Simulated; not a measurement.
The cell is a 12-atom cell of MgO2 (Pa-3) from a materials database; cell and atoms were relaxed with r2SCAN. The symmetry is Pa-3 (No. 205, cubic); conventional cell a = 4.834 Å, 9.41 Å³ an atom. Around Mg lie 6 O at 2.08 Å; around O lie 1 O at 1.49 Å and 3 Mg at 2.08 Å.

```cif
data_structure
_symmetry_space_group_name_H-M 'P 1'
_symmetry_Int_Tables_number 1
_cell_length_a 4.8340
_cell_length_b 4.8340
_cell_length_c 4.8340
_cell_angle_alpha 90.000
_cell_angle_beta 90.000
_cell_angle_gamma 90.000
_cell_volume 112.96
loop_
_atom_site_label
_atom_site_type_symbol
_atom_site_fract_x
_atom_site_fract_y
_atom_site_fract_z
_atom_site_occupancy
Mg1 Mg 0.00000 0.50000 0.50000 1
Mg2 Mg 0.50000 0.50000 0.00000 1
Mg3 Mg 0.50000 0.00000 0.50000 1
Mg4 Mg 0.00000 0.00000 0.00000 1
O1 O 0.41116 0.08884 0.91116 1
O2 O 0.08884 0.91116 0.41116 1
O3 O 0.91116 0.41116 0.08884 1
O4 O 0.58884 0.58884 0.58884 1
O5 O 0.41116 0.41116 0.41116 1
O6 O 0.08884 0.58884 0.91116 1
O7 O 0.91116 0.08884 0.58884 1
O8 O 0.58884 0.91116 0.08884 1
```

3 runs of the program on this cell differ in the functional (and in the settings that go with it). Levels are in eV from each run's valence top; v1 is the last filled band, c1 the first empty one.

Run A, mean stress -1.3 GPa (compression positive):
```tsv
point	v2	v1	c1	c2
Γ	0.00	0.00	7.21	7.21
M	-0.51	-0.51	6.75	6.75
R	-0.58	-0.58	7.15	7.15
```

Run B, mean stress -5.9 GPa (compression positive):
```tsv
point	v2	v1	c1	c2
Γ	0.00	0.00	4.51	4.52
M	-0.50	-0.50	4.14	4.14
R	-0.57	-0.57	4.45	4.45
```

Run C, mean stress -1.4 GPa (compression positive):
```tsv
point	v2	v1	c1	c2
Γ	0.00	0.00	8.01	8.01
M	-0.51	-0.51	7.54	7.54
R	-0.59	-0.59	7.95	7.95
```

Question: Match the runs to LDA, HSE06, PBE0.

Answer: A is HSE06, B is LDA, C is PBE0. In order of the gap: LDA 3.84, HSE06 6.35, PBE0 7.14 eV.

(Simulation; spin polarisation is off.)

The program warns that its thresholds are loose for a hybrid's stress.

The meshes of the hybrids are coarse, so their gaps aren't converged to the digits shown.

Wall times with 12 atoms in the input: LDA single point, 7.2 s; PBE band structure, 13 s; PBE relaxation, 61 s; r2SCAN relaxation, 63 s; PBE0 single point, 7.4 min; HSE06 single point, 7.9 min. They ran on 4 threads of Intel Xeon at 2.5 GHz (Skylake/Cascade Lake). Launch command: `dft run input.yaml --threads 4 --pin off --max-ram 7372MiB --backend cpu --events-out ev --progress --plain --runs-dir out`. This isn't a like-for-like benchmark. The hosts were shared, so the times are rough. The program was a development build.
